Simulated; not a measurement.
CuCl: strain energy, fitted

CuCl, P6_3mc, a = 3.818 Å, c = 6.324 Å. This isn't the usual stable structure of the compound. The program: PBE, PAW, 420 eV, Γ-centred 12×12×6 mesh on 4 atoms, Gaussian smearing 0.02 eV; no spin polarisation. Series: uniaxial strain along c, with a, b and atoms relaxed; x is the strain in per cent. y is the free energy over the unstrained cell, V0 = 19.959 Å³/atom.

| x (%) | y (meV/atom) |
| --- | --- |
| -4.5 | ? |
| -3.0 | 2.77 |
| -1.5 | 0.66 |
| 0.0 | 0.00 |
| 1.5 | 0.70 |
| 3.0 | 2.69 |

Fit y = c2 x² + c3 x³ to the other rows, turn c2 into a modulus, and predict the missing energy.

Least squares on the rows shown. y = 0.3033 x² − 0.001368 x³. In eV per unit strain² c2 is 3.033; this is Young's modulus along the axis (E = ½ Y V0 ε²): 2 × 3.033 × 160.2 / (19.959) = 49 GPa. The unstrained cell keeps some stress along the strain, worth a slope of 0.04 meV/atom per %, which the form leaves out. At x = -4.5 the fit asked for gives 6.27 meV/atom. The run gave 6.41 meV/atom, so the fit is 0.14 meV/atom too low, a small miss on the scale of the series. The form still works here, 25 % of the fitted range beyond its end.

1 further run of this set didn't finish or converge.

Time and hardware: 12 of the runs behind this (inputs of 4 atoms) took 14 s to 7.1 min of wall time each (median 44 s), on one thread of Arm Neoverse N1 or Arm Neoverse V2. The hosts were shared with other jobs. The program was a development build.
